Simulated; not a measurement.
Runs of the program on NiO2. Symmetry: P6_3/mmc, No. 194, hexagonal system. Conventional cell: a = 2.912 Å, b = 2.912 Å, c = 10.555 Å, α = 90.00°, β = 90.00°, γ = 120.00°. Ni (site symmetry -3m) is surrounded by 6 O at 1.93 Å. O (site symmetry 3m) is surrounded by 3 Ni at 1.93 Å. The cell comes from a database or a generator and needn't be the stable form of this composition.

```tsv
task	level	cell	cutoff (eV)	points for each segment of the path	gap on the mesh (eV)	pressure (GPa)	moment (μB)	relaxed volume (Å³/atom)	largest force (eV/Å)
band structure	r2SCAN	as given	500	14	(c)	-16.1	0.00	-	0.96
relaxation of cell and atoms	LDA	relaxed	420	-	0.91	0.0	0.00	10.39	-
band structure	LDA	as given	420	14	(b)	(a)	0.00	-	1.44
relaxation of cell and atoms	r2SCAN	relaxed	500	-	1.64	0.0	0.00	11.38	-
```

Alike in all rows: potentials or basis built-in PAW; spin collinear, ferromagnetic start; k mesh 10 × 10 × 3; smearing fermi-dirac 0.05 eV.

Question: Estimate the missing entries.

Answer: (a) -20.1; (b) 0.84; (c) 1.38.

Caveats: the PAW data sets come from PBE, with cores solved anew for the run's functional, which leaves a small shift of forces and pressure; the starting moments weren't kept; the magnetic or orbital state may not be the lowest (some runs); odd divisions of the mesh miss points on the zone boundary, where band edges often lie, so the gap on the mesh can be too wide (some runs); the plane-wave basis is chosen anew once the cell has moved, so the energies of steps on either side of that aren't comparable (some runs); the volume moved by over 15 % (some runs); forces of over 1 eV/Å show positions far from the minimum, so gaps and moduli don't describe the material at rest (some runs).

A k mesh can miss the band edges.

Wall-clock times with 6 atoms in the input: LDA band structure, 33 s on one thread; r2SCAN band structure, 79 s on 2 threads; LDA cell relaxation, 3.1 min on 2 threads; r2SCAN cell relaxation, 4.3 min on 2 threads. They ran on Arm Neoverse N1 or Intel Xeon at 2.3 GHz. Launch command of the longest: `dft run input.yaml --threads 2 --pin off --max-ram 5632MiB --backend cpu --events-out ev --progress --plain --runs-dir out`. Each time covers all that its run computed. The hosts were shared with other jobs. The program was a development build.
